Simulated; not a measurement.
# NbB2: further runs on the relaxed cell

An exercise on one series of results from a longer session: the logs are not shown, and one member is left open.

The COD entry's cell or inner coordinates are ideal or old and differ from later refinements, so a difference from it is no clean test against experiment.

Program: an electronic-structure code. Level of theory: DFT PBE, scalar-relativistic, plane waves, PAW. These are calculated values, not measurements.

1 further run of the same task is left out (set aside as unsound or not needed).

## The system as given

Symmetry: P6/mmm, No. 191, hexagonal system. Conventional cell: a = 3.108 Å, b = 3.108 Å, c = 3.329 Å, α = 90.00°, β = 90.00°, γ = 120.00°. Nb (site symmetry 6/mmm) has 12 B at 2.45 Å as nearest neighbours. B (site symmetry -6m2) has 3 B at 1.79 Å and 6 Nb at 2.45 Å as nearest neighbours.

As a file:

```cif
data_structure
_symmetry_space_group_name_H-M 'P6/mmm'
_symmetry_Int_Tables_number 191
_cell_length_a 3.1082
_cell_length_b 3.1082
_cell_length_c 3.3285
_cell_angle_alpha 90.000
_cell_angle_beta 90.000
_cell_angle_gamma 120.000
_cell_volume 27.85
loop_
_atom_site_label
_atom_site_type_symbol
_atom_site_symmetry_multiplicity
_atom_site_Wyckoff_symbol
_atom_site_fract_x
_atom_site_fract_y
_atom_site_fract_z
_atom_site_occupancy
Nb1 Nb 1 a 0.00000 0.00000 0.00000 1
B1 B 2 d 0.33333 0.66667 0.50000 1
```

This cell was relaxed beforehand with the same method: volume 9.28 Å³/atom, gap on the mesh none (metal).

Set-up of the first run:

input.yaml

```yaml
crystal:
  lattice:
    - [3.1082256571, 0.0, 0.0]
    - [-1.5541128286, 2.6918023797, 0.0]
    - [0.0, 0.0, 3.3285446733]
  atoms:
    - { symbol: Nb, position: [0.0, 0.0, 0.0] }
    - { symbol: B, position: [0.3333333333, 0.6666666667, 0.5] }
    - { symbol: B, position: [0.6666666667, 0.3333333333, 0.5] }
basis:
  ecutwfc: 420
kpoints:
  mp_grid: { grid: [15, 15, 12] }
  band_path:
    path:
      - [[0.0, 0.0, 0.0], [0.5, 0.0, 0.0], [0.33333333, 0.33333333, 0.0], [0.0, 0.0, 0.0], [0.0, 0.0, 0.5], [0.5, 0.0, 0.5], [0.33333333, 0.33333333, 0.5], [0.0, 0.0, 0.5]]
      - [[0.5, 0.0, 0.5], [0.5, 0.0, 0.0]]
      - [[0.33333333, 0.33333333, 0.5], [0.33333333, 0.33333333, 0.0]]
    npoints: 14
hamiltonian:
  xc: pbe
scf:
  occupations: { method: gaussian, width: 0.1 }
  n_extra_bands: 7
output:
  forces: true
  stress: true
  eigenvalues: true
  populations: true
  dos: { projected: true, de: 0.02, nscf_kmesh: { grid: [23, 23, 18] } }
  bader: true
  write_density: true
  write_potential: true
  elf: true
  volumetric_format: npy
```

Started as:

```bash
> dft run input.yaml --threads 1 --pin off --max-ram 2560MiB --backend cpu --events-out ev --progress --plain --runs-dir out
```

Among the steps run: Static run: bands, density of states and charges; Relaxing with PBEsol; The cell under LDA; The cell under PBE+D3(BJ).

One table of the session follows, with a row left open; its other results are not shown here.

```
functional  a (Å)  b (Å)  c (Å)  volume (Å³/atom)
       PBE  3.108  3.108  3.329              9.28
    PBEsol      ?      ?      ?                 ?
       LDA  3.073  3.073  3.277              8.94
PBE+D3(BJ)  3.082  3.082  3.294              9.03
```

Estimate the missing values for PBEsol.

The run gave: a (Å): 3.094; b (Å): 3.094; c (Å): 3.292; volume (Å³/atom): 9.10. In the column «a (Å)» it lies between PBE+D3(BJ) (3.082) and PBE (3.108).

To keep in mind: Against the measured lattice constant c of NbB2, 3.2653 Å (powder; “Evidence of unconventional superconductivity in the Ni-doped NbB2 system”, 2018, arxiv:1810.09976), the calculated 3.292 Å is off by +0.8 %. 2 values of this kind are on record (3.2653 to 3.267 Å); this one was drawn at random, those with a stated uncertainty first. 1 more, off the median of the measured values, is set aside.

**Measured values.**

“Evidence of unconventional superconductivity in the Ni-doped NbB2 system”, 2018, arxiv:1810.09976 reports, for a powder of NbB2: lattice constant a 3.1125 ± 0.0005 Å; lattice constant c 3.2653 ± 0.0004 Å.

Wall-clock times with 3 atoms in the input, where recorded: PBE cell relaxation, 16 s; PBE+D3(BJ) cell relaxation, 17 s; PBEsol cell relaxation, 18 s; LDA cell relaxation, 23 s; PBE single point, 28 s. They ran on one thread of AMD EPYC 7R13 (Zen 3) or Arm Neoverse V2. This isn't a like-for-like benchmark. The hosts were shared, and the program was a development build.
